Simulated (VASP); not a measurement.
# Si2N2O (Cmc2_1) in VASP: notebook, part 2 of 2

VASP 6.6.1.

### 5 Single point, PBEsol

The input, INCAR:

```
SYSTEM = Si2N2O
PREC = Accurate ; ENCUT = 900
EDIFF = 1E-7 ; ISMEAR = 0
SIGMA = 0.02 ; LREAL = .False.
LASPH = .True. ; NELM = 80
ALGO = Normal ; ISIF = 2
LWAVE = .False. ; LCHARG = .False.
GGA = PS
```

The input, KPOINTS:

```
Automatic mesh
0
Gamma
  4 4 4
  0 0 0
```

The input, POSCAR:

```
Si2N2O
1.0
    4.4640200000     -2.7596800000      0.0000000000
    4.4640200000      2.7596800000      0.0000000000
    0.0000000000      0.0000000000      4.8669700000
Si N O
4 4 2
Direct
    0.0260900000      0.3274600000      0.2710200000
    0.9739100000      0.6725400000      0.7710200000
    0.3274600000      0.0260900000      0.7710200000
    0.6725400000      0.9739100000      0.2710200000
    0.0944900000      0.3425100000      0.6160400000
    0.9055100000      0.6574900000      0.1160400000
    0.3425100000      0.0944900000      0.1160400000
    0.6574900000      0.9055100000      0.6160400000
    0.7890900000      0.2109100000      0.2186000000
    0.2109100000      0.7890900000      0.7186000000
```

Potentials or basis: VASP PAW PBE potentials, release 64 (Si, N_h, O_h).

Started as:

```
> cat potpaw_PBE.64/Si/POTCAR potpaw_PBE.64/N_h/POTCAR potpaw_PBE.64/O_h/POTCAR > POTCAR
> mpirun -np 1 vasp_std > vasp.out
```

OUTCAR:

```text
SYSTEM = Si2N2O
   PREC = Accurate
   ENCUT = 900
   EDIFF = 1E-7
   ISMEAR = 0
   LREAL = .False.
   LASPH = .True.
   NELM = 80
   ISIF = 2
   GGA = PS

 ion  position               nearest neighbor table
   1  0.026  0.327  0.271-   9 1.63   5 1.73   6 1.73   7 1.73   3 2.95   3 2.95   2 2.97   2 2.97
                             4 3.05   4 3.05
   2  0.974  0.673  0.771-  10 1.63   6 1.73   5 1.73   8 1.73   4 2.95   4 2.95   1 2.97   1 2.97
                             3 3.05   3 3.05
   3  0.327  0.026  0.771-  10 1.63   7 1.73   8 1.73   5 1.73   1 2.95   1 2.95   4 2.97   4 2.97
                             2 3.05   2 3.05
   4  0.673  0.974  0.271-   9 1.63   8 1.73   7 1.73   6 1.73   2 2.95   2 2.95   3 2.97   3 2.97
                             1 3.05   1 3.05
   5  0.094  0.343  0.616-   1 1.73   2 1.73   3 1.73
   6  0.906  0.657  0.116-   2 1.73   1 1.73   4 1.73
   7  0.343  0.094  0.116-   3 1.73   4 1.73   1 1.73
   8  0.657  0.906  0.616-   4 1.73   3 1.73   2 1.73
   9  0.789  0.211  0.219-   4 1.63   1 1.63
  10  0.211  0.789  0.719-   2 1.63   3 1.63

  LATTYP: Found a base centered orthorhombic cell.
 ALAT       =     5.5193600000
 B/A-ratio  =     1.6175860969
 C/A-ratio  =     0.8817997014

  Lattice vectors:

 A1 = (  -4.4640200000,  -2.7596800000,   0.0000000000)
 A2 = (   4.4640200000,  -2.7596800000,   0.0000000000)
 A3 = (   0.0000000000,   0.0000000000,   4.8669700000)

Analysis of symmetry for initial positions (statically):
=====================================================================
 Subroutine PRICEL returns:
 Original cell was already a primitive cell.

 Routine SETGRP: Setting up the symmetry group for a
 base centered orthorhombic supercell.

 Subroutine GETGRP returns: Found  4 space group operations
 (whereof  2 operations were pure point group operations)
 out of a pool of  8 trial point group operations.

The static configuration has the point symmetry C_1h.
 The point group associated with its full space group is C_2v.

Analysis of symmetry for dynamics (positions and initial velocities):
=====================================================================
[... 155 lines left out ...]
 Gauss-broadening in eV      SIGMA  =   0.02
  energy-cutoff  :      900.00
  volume of cell :      119.92
 maximum number of plane-waves:      7396
 NGX is ok and might be reduce to    54
   NGX = 25   NGY = 25   NGZ = 23

 number of electron      48.0000003 magnetization

 Free energy of the ion-electron system (eV)
  ---------------------------------------------------
  ext. energy  EPLUGINS =         0.00000000
  ---------------------------------------------------
  free energy    TOTEN  =       -85.16722067 eV

  energy without entropy =      -85.16722067  energy(sigma->0) =      -85.16722067

 E-fermi :   4.3857     XC(G=0):  -9.9540

 val. band max:        4.2401094234   @ k =   0.0000   0.0000   0.0000
 cond. band min:       9.1863012820   @ k =   0.0000   0.0000   0.0000
 fundamental gap:      4.9461918585
 Fermi energy:         4.3857236471

 k-point     1 :       0.0000    0.0000    0.0000
  band No.  band energies     occupation
      1     -15.0326      2.00000
      2     -14.5265      2.00000
      3     -11.9239      2.00000
      4     -10.1974      2.00000
      5     -10.0221      2.00000
      6      -9.9419      2.00000
[... 682 lines left out ...]
     29      11.9959      0.00000
     30      11.9961      0.00000

------------------------ aborting loop because EDIFF is reached ----------------------------------------

  FORCE on cell =-STRESS in cart. coord.  units (eV):
  Direction    XX          YY          ZZ          XY          YZ          ZX
  --------------------------------------------------------------------------------------
  -------------------------------------------------------------------------------------
  Total       -0.2322925     -0.0239022     -0.0949424      0.0000000      0.0000000      0.0000000
  in kB       -3.1036467     -0.3193553     -1.2685194      0.0000000      0.0000000      0.0000000
  external PRESSURE =      -1.5638405 kB  Pullay stress =       0.0000000 kB

 VOLUME and BASIS-vectors are now :
 -----------------------------------------------------------------------------
  energy-cutoff  :      900.00
  volume of cell :      119.92
      direct lattice vectors                 reciprocal lattice vectors
     4.464020000 -2.759680000  0.000000000     0.112006667 -0.181180427  0.000000000
     4.464020000  2.759680000  0.000000000     0.112006667  0.181180427  0.000000000
     0.000000000  0.000000000  4.866970000     0.000000000  0.000000000  0.205466646

 POSITION                                       TOTAL-FORCE (eV/Angst)
 -----------------------------------------------------------------------------------
      1.57825      0.83168      1.31905        -0.030503     -0.001652      0.003828
      7.34979     -0.83168      3.75253         0.030503      0.001652      0.003828
      1.57825     -0.83168      3.75253        -0.030503      0.001652      0.003828
      7.34979      0.83168      1.31905         0.030503     -0.001652      0.003828
      1.95078      0.68446      2.99825        -0.001254      0.000612     -0.001497
      6.97726     -0.68446      0.56476         0.001254     -0.000612     -0.001497
      1.95078     -0.68446      0.56476        -0.001254     -0.000612     -0.001497
      6.97726      0.68446      2.99825         0.001254      0.000612     -0.001497
      4.46402     -1.59559      1.06392         0.000000      0.017564     -0.004661
      4.46402      1.59559      3.49740         0.000000     -0.017564     -0.004661
 -----------------------------------------------------------------------------------
    total drift:                                0.000000      0.000000      0.000055

  FREE ENERGIE OF THE ION-ELECTRON SYSTEM (eV)
  ---------------------------------------------------
  free  energy   TOTEN  =       -85.1672206704 eV

  energy  without entropy=      -85.1672206704  energy(sigma->0) =      -85.16722067
```

OSZICAR:

```text
N       E                     dE             d eps       ncg     rms          rms(c)
DAV:   1     0.404891447264E+03    0.40489E+03   -0.32307E+04  1260   0.226E+03
DAV:   2    -0.373117527323E+02   -0.44220E+03   -0.42577E+03  1772   0.365E+02
DAV:   3    -0.938824485158E+02   -0.56571E+02   -0.56124E+02  1600   0.137E+02
DAV:   4    -0.959762203126E+02   -0.20938E+01   -0.20865E+01  1616   0.256E+01
DAV:   5    -0.960465249844E+02   -0.70305E-01   -0.70259E-01  1534   0.463E+00    0.248E+01
DAV:   6    -0.853619887566E+02    0.10685E+02   -0.42829E+01  1494   0.319E+01    0.111E+01
DAV:   7    -0.852224006459E+02    0.13959E+00   -0.19994E+00  1796   0.707E+00    0.422E+00
DAV:   8    -0.851657805969E+02    0.56620E-01   -0.10290E-01  1488   0.262E+00    0.142E+00
DAV:   9    -0.851651831940E+02    0.59740E-03   -0.24751E-02  1516   0.119E+00    0.273E-01
DAV:  10    -0.851661226466E+02   -0.93945E-03   -0.16647E-03  1532   0.306E-01    0.192E-01
DAV:  11    -0.851672162372E+02   -0.10936E-02   -0.20133E-03  1860   0.296E-01    0.568E-02
DAV:  12    -0.851671789540E+02    0.37283E-04   -0.23241E-04  1720   0.112E-01    0.347E-02
DAV:  13    -0.851672254474E+02   -0.46493E-04   -0.41368E-04  1832   0.127E-01    0.274E-02
DAV:  14    -0.851672184842E+02    0.69632E-05   -0.90123E-05  1760   0.668E-02    0.109E-02
DAV:  15    -0.851672205384E+02   -0.20542E-05   -0.16990E-05  1494   0.234E-02    0.466E-03
DAV:  16    -0.851672206429E+02   -0.10452E-06   -0.17442E-06  1888   0.682E-03    0.162E-03
DAV:  17    -0.851672206704E+02   -0.27467E-07   -0.18813E-07  1034   0.289E-03
   1 F= -.85167221E+02 E0= -.85167221E+02  d E =-.167828E-26
```

stdout:

```text
POSCAR found type information on POSCAR SiN O
 POSCAR found :  3 types and      10 ions
 scaLAPACK will be used
 -----------------------------------------------------------------------------
|                                                                             |
|                                                                             |
|     You enforced a specific xc type in the INCAR file but a different       |
|     I HOPE YOU KNOW WHAT YOU ARE DOING!                                     |
|                                                                             |
 -----------------------------------------------------------------------------

 LDA part: xc-table for (Slater+PW92), standard interpolation
 POSCAR, INCAR and KPOINTS ok, starting setup
 FFT: planning ... GRIDC
 FFT: planning ... GRID_SOFT
 FFT: planning ... GRID
 WAVECAR not read
 entering main loop
```

Run time: 1.7 min. Hardware: 1 thread of Intel Xeon 6975P-C (Granite Rapids), shared host; peak memory 0.42 GiB.

What came out:

```yaml
Free_energy: -85.1672 eV
Pressure: -0.2 GPa
Largest_force: 0.031 eV/Å
Band_gap_on_the_k_mesh: 4.95 eV, direct
```

Forces on the atoms (eV/Å):
```
Si  -0.031 -0.002  0.004
Si   0.031  0.002  0.004
Si  -0.031  0.002  0.004
Si   0.031 -0.002  0.004
N   -0.001  0.001 -0.001
N    0.001 -0.001 -0.001
N   -0.001 -0.001 -0.001
N    0.001  0.001 -0.001
O    0.000  0.018 -0.005
O    0.000 -0.018 -0.005
```

Caveat: the cutoff is under 1.25 times the usual one of these potentials, so pressure, stress and relaxed cells hold a basis-set (Pulay) error; the PAW data sets were made with another functional, which shifts forces and pressure a little. Expect the measured gap to be larger: semilocal functionals such as PBEsol lack the derivative discontinuity.

### 6 Overview

| potentials or basis | k mesh | cutoff (eV) | smearing | gap on the mesh (eV) | pressure (GPa) | largest force (eV/Å) |
| --- | --- | --- | --- | --- | --- | --- |
| VASP PAW PBE potentials, release 64 (Si, N, O) | 4 × 4 × 4 | 700 | gaussian 0.02 eV | 4.94 | 0.0 | 0.01 |
| VASP PAW PBE potentials, release 64 (Si, N, O) | 6 × 6 × 6 | 520 | gaussian 0.02 eV | 4.94 | 0.1 | 0.01 |
| VASP PAW PBE potentials, release 64 (Si, N, O) | 4 × 4 × 4 | 520 | gaussian 0.5 eV | 4.94 | 0.1 | 0.01 |
| VASP PAW PBE potentials, release 64 (Si, N_h, O_h) | 4 × 4 × 4 | 900 | gaussian 0.02 eV | 4.95 | -0.2 | 0.03 |

Alike in all rows: task single point; level PBEsol; no spin polarisation; cell as given.

Caveats: the PAW data sets were made with another functional, which shifts forces and pressure a little; the cutoff is under 1.25 times the usual one of these potentials, so pressure, stress and relaxed cells hold a basis-set (Pulay) error (some runs).

Total energies depend on the potentials used, so only differences within one code and one set of settings carry meaning.
